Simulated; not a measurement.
**Sb under changes of volume**

One of the cells (30.206 Å³/atom); the others are scaled copies at fixed shape and fractional positions:

```
CELL_PARAMETERS angstrom
2.15420 1.24373 3.75800
-2.15420 1.24373 3.75800
0.00000 -2.48746 3.75800
ATOMIC_POSITIONS crystal
Sb 0.76651 0.76651 0.76651
Sb 0.23349 0.23349 0.23349
```

* Program: an electronic-structure code
* Functional: r2SCAN
* Potentials or basis: all-electron LAPW, scalar-relativistic
* Cutoff: 230 eV (chosen from the basis error)
* Basis error allowed: 0.001 eV/atom
* k mesh: 8 × 8 × 8
* Occupations: fermi-dirac, width 0.05 eV
* Spin: no spin polarisation

```tsv
volume (Å³/atom)	energy over the lowest point (meV/atom)	pressure (GPa)	largest force (eV/Å)
28.393	?	?	?
28.998	26.62	4.4	0.218
29.602	12.69	3.0	0.101
30.206	4.01	1.7	0.010
30.810	0.00	0.5	0.114
31.414	0.17	-0.6	0.211
32.018	4.07	-1.5	0.303
```

**Question.** What does the run at 28.393 Å³/atom give?

**Answer.** Energy over the lowest point 46.43 meV/atom; pressure 6.1 GPa; largest force 0.344 eV/Å.

Worked out: A Birch-Murnaghan fit of order 3 (a polynomial in V^(-2/3)) to the other rows has its minimum at 31.08 Å³/atom with B0 = V·E''(V) = 54 GPa and B' = 4.8 at fixed shape and positions, which overstates the stiffness. It gives 46.46 meV/atom at 28.393 Å³/atom, against the run's 46.43, and -dE/dV = 6.1 GPa, against 6.1.

Energies are extrapolated to zero smearing.

Timing: 6 timed runs behind this (r2SCAN single point; inputs of 2 atoms) took 17 to 18 s of wall time each (median 18 s), on one thread of Arm Neoverse V2. Launch command: `dft run input.yaml --threads 1 --pin off --max-ram 3072MiB --backend cpu --events-out ev --progress --plain --runs-dir out`. The hosts were shared, so the times are rough. The program was a development build.
